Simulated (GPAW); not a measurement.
# HfO2 (P4_2/nmc) in GPAW: relaxation of cell and atoms with PBE+D4

Aim: the relaxation of cell and atoms of HfO2 with PBE+D4.

Everything below comes from runs of GPAW 26.7.0. Logs are shortened: lines on timing, memory, paths and dates and some standing lists are left out, and cuts for length are marked. The log counts tension as positive stress, the text compression.

## Step 1: Starting point

The structure is tetragonal, space group P4_2/nmc (No. 137). The conventional cell has a = 3.558 Å, b = 3.558 Å, c = 5.172 Å, α = 90.00°, β = 90.00°, γ = 90.00°. Hf (site symmetry -4m2) is surrounded by 4 O at 2.05 Å. O (site symmetry 2mm) has 2 Hf at 2.05 Å as nearest neighbours.

Measurements of this composition are mostly on another form, of space group No. 14.

## Step 2: Relaxation of cell and atoms, PBE+D4

Contents of run.py:

```python
from ase import Atoms
from ase.calculators.mixing import SumCalculator
from ase.filters import FrechetCellFilter
from ase.io import write
from ase.optimize import BFGS
from dftd4.ase import DFTD4
from gpaw import GPAW, PW

atoms = Atoms(['Hf', 'Hf', 'O', 'O', 'O', 'O'],
              cell=[[3.55801933, 0.0, 0.0],
                    [0.0, 3.55801933, 0.0],
                    [0.0, 0.0, 5.17186121]],
              scaled_positions=[[0.0, 0.0, 0.0],
                                [0.5, 0.5, 0.5],
                                [0.0, 0.5, 0.19720788],
                                [0.5, 0.0, 0.30279212],
                                [0.5, 0.0, 0.80279212],
                                [0.0, 0.5, 0.69720788]],
              pbc=True)

calc = GPAW(mode=PW(800),
            xc='PBE',
            kpts={'size': (5, 5, 3), 'gamma': True},
            occupations={'name': 'fermi-dirac', 'width': 0.05},
            nbands=43,
            convergence={'density': 1e-05, 'energy': 1e-05},
            maxiter=150,
            txt='gpaw.txt')
atoms.calc = SumCalculator([calc, DFTD4(method='pbe')])
opt = BFGS(FrechetCellFilter(atoms), trajectory='relax.traj', logfile='-')
done = opt.run(fmax=0.05, steps=60)
calc.write('gs.gpw')
write('result.traj', atoms)
print('Converged:', done)
print('Cell:', atoms.cell.cellpar().round(4))
print('Volume:', round(atoms.get_volume(), 4))
print(atoms.get_scaled_positions().round(5))
```

Potentials or basis: GPAW PAW data sets (gpaw-data 1.2.1), pw.

Started as:

```bash
OMP_NUM_THREADS=1 python run.py
```

gpaw.txt:

```text
__  _  _
 | _ |_)|_||  |
 |__||  | ||/\| - 26.7.0

Input parameters:
  mode=PW(ecut=800.0),
  convergence={'density': 1e-05, 'energy': 1e-05},
  kpts=MonkhorstPack(size=(5, 5, 3), gamma=True),
  maxiter=150,
  nbands=43,
  occupations=Occupations(name='fermi-dirac', width=0.05),
  xc=XC(name='PBE')

Diagonalizing LCAO Hamiltonian
Converting LCAO to pw mode
   .--------.
  /|        |
 * |        |
 |O| O      |
 | |   Hf   |
 | |        |
 |O.-O------.
 |/        /
 Hf-------*

Atoms  # Å, Bohr magnetons
|   | symbol |        x |        y |        z |    initial magnetic moments |
|---|--------|----------|----------|----------|-----------------------------|
| 0 |     Hf | 0.000000 | 0.000000 | 0.000000 | ( 0.0000,  0.0000,  0.0000) |
| 1 |     Hf | 1.779010 | 1.779010 | 2.585931 | ( 0.0000,  0.0000,  0.0000) |
| 2 |      O | 0.000000 | 1.779010 | 1.019932 | ( 0.0000,  0.0000,  0.0000) |
| 3 |      O | 1.779010 | 0.000000 | 1.565999 | ( 0.0000,  0.0000,  0.0000) |
| 4 |      O | 1.779010 | 0.000000 | 4.151929 | ( 0.0000,  0.0000,  0.0000) |
| 5 |      O | 0.000000 | 1.779010 | 3.605862 | ( 0.0000,  0.0000,  0.0000) |

Unit cell  # Å
| periodic |        x |        y |        z |  lengths |    angles |
|----------|----------|----------|----------|----------|-----------|
|      yes | 3.558019 | 0.000000 | 0.000000 | 3.558019 | 90.000000 |
|      yes | 0.000000 | 3.558019 | 0.000000 | 3.558019 | 90.000000 |
|      yes | 0.000000 | 0.000000 | 5.171861 | 5.171861 | 90.000000 |

Number of symmetries: 8
Symmetry operations  # r_c * U_cc + t_c -> r_c
|   | kind |            matrix            |
|---|------|------------------------------|
| 0 |  E   |  1, 0, 0,  0, 1, 0,  0, 0, 1 |
| 1 |  σ   |  1, 0, 0,  0,-1, 0,  0, 0, 1 |
| 2 |  C2  |  0, 1, 0,  1, 0, 0,  0, 0,-1 |
| 3 |  S4  |  0, 1, 0, -1, 0, 0,  0, 0,-1 |
| 4 |  S4  |  0,-1, 0,  1, 0, 0,  0, 0,-1 |
| 5 |  C2  |  0,-1, 0, -1, 0, 0,  0, 0,-1 |
| 6 |  σ   | -1, 0, 0,  0, 1, 0,  0, 0, 1 |
| 7 |  C2  | -1, 0, 0,  0,-1, 0,  0, 0, 1 |

BZ-sampling:
  Number of BZ points: 75
  Number of IBZ points: 12

  Monkhorst-Pack size: [5, 5, 3]
  Monkhorst-Pack shift: [0, 0, 0]

K-points  # in reciprocal-cell coordinates
|     |                                coordinates |     weight |
|-----|--------------------------------------------|------------|
|   0 | (  0.00000000,   0.00000000,   0.00000000) | 0.01333333 |
|   1 | (  0.00000000,   0.00000000,   0.33333333) | 0.02666667 |
|   2 | (  0.20000000,   0.00000000,   0.00000000) | 0.05333333 |
|   3 | (  0.20000000,   0.00000000,   0.33333333) | 0.10666667 |
|   4 | (  0.20000000,   0.20000000,   0.00000000) | 0.05333333 |
|   5 | (  0.20000000,   0.20000000,   0.33333333) | 0.10666667 |
|   6 | (  0.40000000,   0.00000000,   0.00000000) | 0.05333333 |
|   7 | (  0.40000000,   0.00000000,   0.33333333) | 0.10666667 |
|   8 | (  0.40000000,   0.20000000,   0.00000000) | 0.10666667 |
|   9 | (  0.40000000,   0.20000000,   0.33333333) | 0.21333333 |
| ... |                                            |            |
|  11 | (  0.40000000,   0.40000000,   0.33333333) | 0.10666667 |
[... 150 lines left out ...]
|         19 |         6.367 |     2.000 |
|         20 |         6.973 |     2.000 |
|         21 |         7.538 |     2.000 |
[... 8 lines left out ...]
|         30 |        16.760 |     0.000 |
|         31 |        16.760 |     0.000 |
|        ... |               |           |
|         42 |        25.634 |     0.000 |

Gap: 4.762 eV
Transition (v -> c):
  (s=0, k=4, n=23, [0.20, 0.20, 0.00]) -> (s=0, k=0, n=24, [0.00, 0.00, 0.00])
Direct/indirect transitions are different
Direct gap: 4.828 eV
Transition at: (s=0, k=0, n=23, [0.00, 0.00, 0.00])

Stress tensor  # eV/Ang^3
|         x |         y |         z |
|-----------|-----------|-----------|
| -0.069004 |  0.000000 |  0.000000 |
|  0.000000 | -0.069004 |  0.000000 |
|  0.000000 |  0.000000 | -0.058753 |

Forces  # eV/Ang
|       x |       y |        z |
|---------|---------|----------|
| 0.00000 | 0.00000 |  0.00000 |  # Hf   0
| 0.00000 | 0.00000 |  0.00000 |  # Hf   1
| 0.00000 | 0.00000 |  0.26322 |  # O    2
| 0.00000 | 0.00000 | -0.26319 |  # O    3
| 0.00000 | 0.00000 | -0.26322 |  # O    4
| 0.00000 | 0.00000 |  0.26319 |  # O    5

Interpolating wave functions to new cell

        O
            O
             Hf

        O   O

       Hf

Atoms  # Å, Bohr magnetons
|   | symbol |         x |         y |         z |    initial magnetic moments |
|---|--------|-----------|-----------|-----------|-----------------------------|
| 0 |     Hf | -0.000000 |  0.000000 | -0.000000 | ( 0.0000,  0.0000,  0.0000) |
| 1 |     Hf |  1.781224 |  1.781224 |  2.588509 | ( 0.0000,  0.0000,  0.0000) |
| 2 |      O |  0.000000 |  1.781224 |  1.024412 | ( 0.0000,  0.0000,  0.0000) |
| 3 |      O |  1.781224 | -0.000000 |  1.564097 | ( 0.0000,  0.0000,  0.0000) |
| 4 |      O |  1.781224 | -0.000000 |  4.152606 | ( 0.0000,  0.0000,  0.0000) |
| 5 |      O | -0.000000 |  1.781224 |  3.612920 | ( 0.0000,  0.0000,  0.0000) |

Unit cell  # Å
| periodic |         x |         y |         z |  lengths |    angles |
|----------|-----------|-----------|-----------|----------|-----------|
|      yes |  3.562447 |  0.000000 | -0.000000 | 3.562447 | 90.000000 |
|      yes |  0.000000 |  3.562447 | -0.000000 | 3.562447 | 90.000000 |
|      yes | -0.000000 | -0.000000 |  5.177017 | 5.177017 | 90.000000 |

Number of symmetries: 8
Symmetry operations  # r_c * U_cc + t_c -> r_c
|   | kind |            matrix            |
|---|------|------------------------------|
| 0 |  E   |  1, 0, 0,  0, 1, 0,  0, 0, 1 |
| 1 |  σ   |  1, 0, 0,  0,-1, 0,  0, 0, 1 |
| 2 |  C2  |  0, 1, 0,  1, 0, 0,  0, 0,-1 |
| 3 |  S4  |  0, 1, 0, -1, 0, 0,  0, 0,-1 |
| 4 |  S4  |  0,-1, 0,  1, 0, 0,  0, 0,-1 |
| 5 |  C2  |  0,-1, 0, -1, 0, 0,  0, 0,-1 |
| 6 |  σ   | -1, 0, 0,  0, 1, 0,  0, 0, 1 |
| 7 |  C2  | -1, 0, 0,  0,-1, 0,  0, 0, 1 |

BZ-sampling:
  Number of BZ points: 75
  Number of IBZ points: 12

  Monkhorst-Pack size: [5, 5, 3]
  Monkhorst-Pack shift: [0, 0, 0]

K-points  # in reciprocal-cell coordinates
|     |                                coordinates |     weight |
|-----|--------------------------------------------|------------|
|   0 | (  0.00000000,   0.00000000,   0.00000000) | 0.01333333 |
|   1 | (  0.00000000,   0.00000000,   0.33333333) | 0.02666667 |
|   2 | (  0.20000000,   0.00000000,   0.00000000) | 0.05333333 |
|   3 | (  0.20000000,   0.00000000,   0.33333333) | 0.10666667 |
|   4 | (  0.20000000,   0.20000000,   0.00000000) | 0.05333333 |
|   5 | (  0.20000000,   0.20000000,   0.33333333) | 0.10666667 |
|   6 | (  0.40000000,   0.00000000,   0.00000000) | 0.05333333 |
|   7 | (  0.40000000,   0.00000000,   0.33333333) | 0.10666667 |
|   8 | (  0.40000000,   0.20000000,   0.00000000) | 0.10666667 |
|   9 | (  0.40000000,   0.20000000,   0.33333333) | 0.21333333 |
| ... |                                            |            |
|  11 | (  0.40000000,   0.40000000,   0.33333333) | 0.10666667 |
[... 147 lines left out ...]
|         19 |         6.338 |     2.000 |
|         20 |         6.958 |     2.000 |
|         21 |         7.499 |     2.000 |
[... 8 lines left out ...]
|         30 |        16.675 |     0.000 |
|         31 |        16.675 |     0.000 |
|        ... |               |           |
|         42 |        25.560 |     0.000 |

Gap: 4.750 eV
Transition (v -> c):
  (s=0, k=1, n=23, [0.00, 0.00, 0.33]) -> (s=0, k=0, n=24, [0.00, 0.00, 0.00])
Direct/indirect transitions are different
Direct gap: 4.807 eV
Transition at: (s=0, k=0, n=23, [0.00, 0.00, 0.00])

Stress tensor  # eV/Ang^3
|         x |         y |         z |
|-----------|-----------|-----------|
| -0.061341 |  0.000000 |  0.000000 |
|  0.000000 | -0.061341 |  0.000000 |
|  0.000000 |  0.000000 | -0.051556 |

Forces  # eV/Ang
|        x |       y |        z |
|----------|---------|----------|
|  0.00000 | 0.00000 |  0.00000 |  # Hf   0
|  0.00000 | 0.00000 |  0.00000 |  # Hf   1
|  0.00000 | 0.00000 |  0.22008 |  # O    2
| -0.00000 | 0.00000 | -0.22008 |  # O    3
|  0.00000 | 0.00000 | -0.22008 |  # O    4
|  0.00000 | 0.00000 |  0.22008 |  # O    5

Interpolating wave functions to new cell

        O
            O
             Hf

        O   O

       Hf

Atoms  # Å, Bohr magnetons
|   | symbol |         x |         y |         z |    initial magnetic moments |
|---|--------|-----------|-----------|-----------|-----------------------------|
| 0 |     Hf | -0.000000 | -0.000000 | -0.000000 | ( 0.0000,  0.0000,  0.0000) |
| 1 |     Hf |  1.792727 |  1.792727 |  2.601460 | ( 0.0000,  0.0000,  0.0000) |
| 2 |      O | -0.000000 |  1.792727 |  1.047069 | ( 0.0000,  0.0000,  0.0000) |
| 3 |      O |  1.792727 |  0.000000 |  1.554392 | ( 0.0000,  0.0000,  0.0000) |
| 4 |      O |  1.792727 |  0.000000 |  4.155851 | ( 0.0000,  0.0000,  0.0000) |
| 5 |      O | -0.000000 |  1.792727 |  3.648528 | ( 0.0000,  0.0000,  0.0000) |

Unit cell  # Å
| periodic |         x |         y |        z |  lengths |    angles |
|----------|-----------|-----------|----------|----------|-----------|
|      yes |  3.585454 | -0.000000 | 0.000000 | 3.585454 | 90.000000 |
|      yes | -0.000000 |  3.585454 | 0.000000 | 3.585454 | 90.000000 |
|      yes |  0.000000 |  0.000000 | 5.202920 | 5.202920 | 90.000000 |

Number of symmetries: 8
Symmetry operations  # r_c * U_cc + t_c -> r_c
|   | kind |            matrix            |
|---|------|------------------------------|
| 0 |  E   |  1, 0, 0,  0, 1, 0,  0, 0, 1 |
| 1 |  σ   |  1, 0, 0,  0,-1, 0,  0, 0, 1 |
| 2 |  C2  |  0, 1, 0,  1, 0, 0,  0, 0,-1 |
| 3 |  S4  |  0, 1, 0, -1, 0, 0,  0, 0,-1 |
| 4 |  S4  |  0,-1, 0,  1, 0, 0,  0, 0,-1 |
| 5 |  C2  |  0,-1, 0, -1, 0, 0,  0, 0,-1 |
| 6 |  σ   | -1, 0, 0,  0, 1, 0,  0, 0, 1 |
| 7 |  C2  | -1, 0, 0,  0,-1, 0,  0, 0, 1 |

BZ-sampling:
  Number of BZ points: 75
  Number of IBZ points: 12

  Monkhorst-Pack size: [5, 5, 3]
  Monkhorst-Pack shift: [0, 0, 0]

K-points  # in reciprocal-cell coordinates
|     |                                coordinates |     weight |
|-----|--------------------------------------------|------------|
|   0 | (  0.00000000,   0.00000000,   0.00000000) | 0.01333333 |
|   1 | (  0.00000000,   0.00000000,   0.33333333) | 0.02666667 |
|   2 | (  0.20000000,   0.00000000,   0.00000000) | 0.05333333 |
|   3 | (  0.20000000,   0.00000000,   0.33333333) | 0.10666667 |
|   4 | (  0.20000000,   0.20000000,   0.00000000) | 0.05333333 |
|   5 | (  0.20000000,   0.20000000,   0.33333333) | 0.10666667 |
|   6 | (  0.40000000,   0.00000000,   0.00000000) | 0.05333333 |
|   7 | (  0.40000000,   0.00000000,   0.33333333) | 0.10666667 |
|   8 | (  0.40000000,   0.20000000,   0.00000000) | 0.10666667 |
|   9 | (  0.40000000,   0.20000000,   0.33333333) | 0.21333333 |
| ... |                                            |            |
|  11 | (  0.40000000,   0.40000000,   0.33333333) | 0.10666667 |
[... 149 lines left out ...]
|         19 |         6.188 |     2.000 |
|         20 |         6.880 |     2.000 |
|         21 |         7.298 |     2.000 |
[... 8 lines left out ...]
|         30 |        16.247 |     0.000 |
|         31 |        16.247 |     0.000 |
|        ... |               |           |
|         42 |        25.176 |     0.000 |

Gap: 4.626 eV
Transition (v -> c):
  (s=0, k=1, n=23, [0.00, 0.00, 0.33]) -> (s=0, k=0, n=24, [0.00, 0.00, 0.00])
Direct/indirect transitions are different
Direct gap: 4.681 eV
Transition at: (s=0, k=0, n=23, [0.00, 0.00, 0.00])

Stress tensor  # eV/Ang^3
|         x |         y |         z |
|-----------|-----------|-----------|
| -0.024214 |  0.000000 | -0.000000 |
|  0.000000 | -0.024214 |  0.000000 |
| -0.000000 |  0.000000 | -0.016456 |

Forces  # eV/Ang
|       x |        y |        z |
|---------|----------|----------|
| 0.00000 |  0.00000 |  0.00000 |  # Hf   0
| 0.00000 |  0.00000 |  0.00000 |  # Hf   1
| 0.00000 |  0.00000 |  0.02416 |  # O    2
| 0.00000 | -0.00000 | -0.02418 |  # O    3
| 0.00000 |  0.00000 | -0.02416 |  # O    4
| 0.00000 |  0.00000 |  0.02418 |  # O    5

# Writing to gs.gpw (mode='')
```

It took 68 s on 1 thread of AMD EPYC 7B13 (Zen 3), shared host; peak memory 0.25 GiB.

What came out:

- Free energy: -57.5335 eV
- Relaxed volume: 11.15 Å³/atom
- Relaxed cell: a = 3.585 Å, b = 3.585 Å, c = 5.203 Å, α = 90.00°, β = 90.00°, γ = 90.00°
- Space group after relaxing (to 0.05 Å): P4_2/nmc (No. 137)
- Energy gained by relaxing: 7.4 meV/atom
- Ionic steps: 3
- Pressure after relaxing: 0.3 GPa
- Largest force after relaxing: 0.005 eV/Å
- Band gap on the k mesh: 4.63 eV, indirect (least direct gap 4.68 eV)
- Dispersion energy per atom: -0.191 eV

Forces in eV/Å, atoms in the order of the input:
```
Hf   0.000  0.000  0.000
Hf   0.000  0.000  0.000
O    0.000  0.000  0.005
O    0.000  0.000 -0.005
O    0.000  0.000 -0.005
O    0.000  0.000  0.005
```

The path:
```tsv
step	energy change (eV)	largest force (eV/Å)	pressure (GPa)	volume (Å³)
1	0.0000	0.2422	7.16	65.47
2	-0.0128	0.1994	5.99	65.70
3	-0.0443	0.0051	0.29	66.89
```

Final structure:
```xyz
6
Lattice="3.5855 0.0000 0.0000 0.0000 3.5855 0.0000 0.0000 0.0000 5.2029" Properties=species:S:1:pos:R:3 pbc="T T T"
Hf    0.0000    0.0000    0.0000
Hf    1.7927    1.7927    2.6015
O     0.0000    1.7927    1.0471
O     1.7927    0.0000    1.5544
O     1.7927    0.0000    4.1559
O     0.0000    1.7927    3.6485
```

Caveat: the k mesh is coarse; the real-space grid changes only in steps as the cell moves; spin-orbit coupling is left out, which moves the levels of the heavy elements; an odd mesh through Γ misses points on the zone boundary, where band edges often lie.
